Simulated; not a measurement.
# Density of states of Ga₃Ni₂

```cif
data_structure
_symmetry_space_group_name_H-M 'P-3m1'
_symmetry_Int_Tables_number 164
_cell_length_a 4.0500
_cell_length_b 4.0500
_cell_length_c 4.8900
_cell_angle_alpha 90.000
_cell_angle_beta 90.000
_cell_angle_gamma 120.000
_cell_volume 69.46
loop_
_atom_site_label
_atom_site_type_symbol
_atom_site_symmetry_multiplicity
_atom_site_Wyckoff_symbol
_atom_site_fract_x
_atom_site_fract_y
_atom_site_fract_z
_atom_site_occupancy
Ga1 Ga 1 a 0.00000 0.00000 0.00000 1
Ga2 Ga 2 d 0.33333 0.66667 0.62500 1
Ni1 Ni 2 d 0.33333 0.66667 0.13800 1
```

The runs use the primitive cell with vectors (4.050, 0.000, 0.000), (-2.025, 3.507, 0.000), (0.000, 0.000, 4.890) Å, to which the k mesh refers.

It takes space group P-3m1 (No. 164, trigonal). Conventional cell: a = 4.050 Å, b = 4.050 Å, c = 4.890 Å, α = 90.00°, β = 90.00°, γ = 120.00°. Ga (site symmetry -3m) is surrounded by 6 Ni at 2.43 Å. Ga (site symmetry 3m) has 5 Ni at 2.38 to 2.61 Å and 3 Ga at 2.64 Å as nearest neighbours. Ni (site symmetry 3m) has 8 Ga at 2.38 to 2.61 Å and 3 Ni at 2.70 Å as nearest neighbours.

The cell is COD entry 7221118, as deposited and not checked against the literature; nothing was relaxed. It is an old determination, and later ones may differ.

These are results of DFT, PBE, all-electron LAPW, scalar-relativistic, not measurements.

Numerical set-up: a Γ-centred 9×9×6 k mesh, Fermi–Dirac smearing of 0.05 eV, basis error target 0.5 meV/atom, spin-polarised from start moments Ni4 1.5, Ni5 1.5 μB (the moments died away, and the run ended non-magnetic).

States per eV and cell, averaged over 0.6 eV, from -11.8 to 6.6 eV, with energies (bin centres) from the Fermi level; empty bins are left out. The partial columns, the largest 4 alone, are projections on Löwdin-orthogonalised atomic shells (those that the program's projection atoms carry: the occupied ones and, for some elements, an empty d or f shell; other empty shells have no column), summed over atoms of an element. Weights on diffuse s and p shells depend on that basis and aren't pure angular character.

```csv
E (eV),total,Ni 3d,Ga 4p,Ga 4s,Ni 4s
-11.6,0.01,0.00,0.00,0.01,0.01
-11.0,0.28,0.00,0.06,0.13,0.09
-10.4,0.47,0.00,0.15,0.20,0.11
-9.8,0.60,0.00,0.21,0.25,0.12
-9.2,0.74,0.01,0.27,0.32,0.11
-8.6,0.92,0.02,0.34,0.42,0.12
-8.0,0.91,0.03,0.32,0.45,0.08
-7.4,1.49,0.08,0.47,0.81,0.09
-6.8,1.02,0.10,0.31,0.55,0.04
-6.2,1.24,0.18,0.41,0.59,0.04
-5.6,1.36,0.31,0.49,0.49,0.05
-5.0,1.35,0.37,0.55,0.33,0.07
-4.4,1.40,0.45,0.63,0.21,0.09
-3.8,2.76,1.31,1.11,0.18,0.13
-3.2,4.69,2.94,1.47,0.13,0.11
-2.6,7.67,6.22,1.20,0.10,0.04
-2.0,7.00,5.96,0.88,0.04,0.04
-1.4,9.19,8.23,0.70,0.06,0.09
-0.8,3.74,2.59,0.87,0.14,0.06
-0.2,1.70,0.88,0.62,0.11,0.03
0.4,1.23,0.55,0.50,0.12,0.02
1.0,1.37,0.49,0.60,0.22,0.02
1.6,1.73,0.52,0.68,0.42,0.05
2.2,1.82,0.39,0.79,0.48,0.08
2.8,1.61,0.26,0.73,0.42,0.10
3.4,2.05,0.27,0.96,0.47,0.20
4.0,2.06,0.21,1.02,0.37,0.27
4.6,2.11,0.17,1.03,0.33,0.32
5.2,1.85,0.12,0.93,0.24,0.28
5.8,2.00,0.09,1.04,0.20,0.28
6.4,2.24,0.08,1.13,0.18,0.30
```

(1) Where is the centre of the filled Ni 3d states between -14 eV and the top of the filled states?

Results:

(1) -2.20 eV from the Fermi level.

The run behind this (5 atoms in its input) took 1.9 min (wall time) on 2 threads (processor not recorded). The program was a development build.
